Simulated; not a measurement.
K2SnH6O6: ¹⁷O NMR of the central transition

Cell: a computed structure from the Materials Project (it need not be an observed phase), taken as it stands.

Space group R-3:H (No. 148); a = 6.6802, c = 12.6936 Å, γ = 120.00°.

| site | Wyckoff | site symmetry | x | y | z |
| --- | --- | --- | --- | --- | --- |
| K | 6c | 3. | 0.0000 | 0.0000 | 0.2908 |
| Sn | 3a | -3. | 0.0000 | 0.0000 | 0.0000 |
| H | 18f | 1 | 0.3399 | 0.2295 | 0.4710 |
| O | 18f | 1 | 0.3743 | 0.1278 | 0.4272 |

One atom of each set is listed; the run and its k-mesh use a cell of 15 atoms with edges of 5.73, 5.73, 5.73 Å.

Computed with an electronic-structure code: DFT, PBE, plane waves and PAW, scalar-relativistic, 420 eV cutoff, Γ-centred 4×4×4 k-points, Fermi–Dirac smearing 0.02 eV.

¹⁷O has I = 5/2 and Q = -25.58 mb (Pyykkö 2018); at 16.4 T its Larmor frequency is ν₀ = 94.7 MHz. Only the quadrupole interaction is simulated: positions count from each site's isotropic chemical shift, and J coupling is left out, as are shift anisotropy and dipolar coupling, which fast spinning averages.

(1) Simulate the second-order pattern (fast magic-angle spinning, Gaussian broadening 0.4 kHz) of site O (1 H at 0.99 Å, 1 Sn at 2.11 Å; also 1 H at 1.90 Å, 3 K at 2.80–3.04 Å).

## Answers

(1) The calculation gives C_Q = -6.43 MHz and η = 0.94, so ν_Q = 0.964 MHz and the centre of gravity lies at -35.8 ppm (-3.39 kHz).

(offset (kHz), height): (-7.954, 0), (-7.738, 1), (-7.521, 5), (-7.305, 11), (-7.089, 15), (-6.872, 17), (-6.656, 17), (-6.439, 18), (-6.223, 19), (-6.007, 19), (-5.790, 20), (-5.574, 21), (-5.357, 22), (-5.141, 23), (-4.925, 25), (-4.708, 27), (-4.492, 32), (-4.275, 48), (-4.059, 72), (-3.843, 92), (-3.626, 100), (-3.410, 87), (-3.193, 69), (-2.977, 57), (-2.761, 50), (-2.544, 45), (-2.328, 42), (-2.111, 39), (-1.895, 36), (-1.679, 34), (-1.462, 32), (-1.246, 31), (-1.029, 29), (-0.813, 28), (-0.597, 27), (-0.380, 26), (-0.164, 21), (0.053, 9), (0.269, 2), (0.485, 0)

Without spin–orbit coupling (the program notes it for Sn) the gradients can shift by some per cent, and by up to a factor of two, as the program warns.

Run time: the run behind this (15 atoms in its input) took 8.1 s of wall time on one thread of Intel Xeon Platinum 8488C (Sapphire Rapids). The command was `dft run input.yaml --threads 1 --pin off --max-ram 2560MiB --backend cpu --events-out ev --progress --plain --runs-dir out`. The host was shared, so the time is rough. The program was a development build.
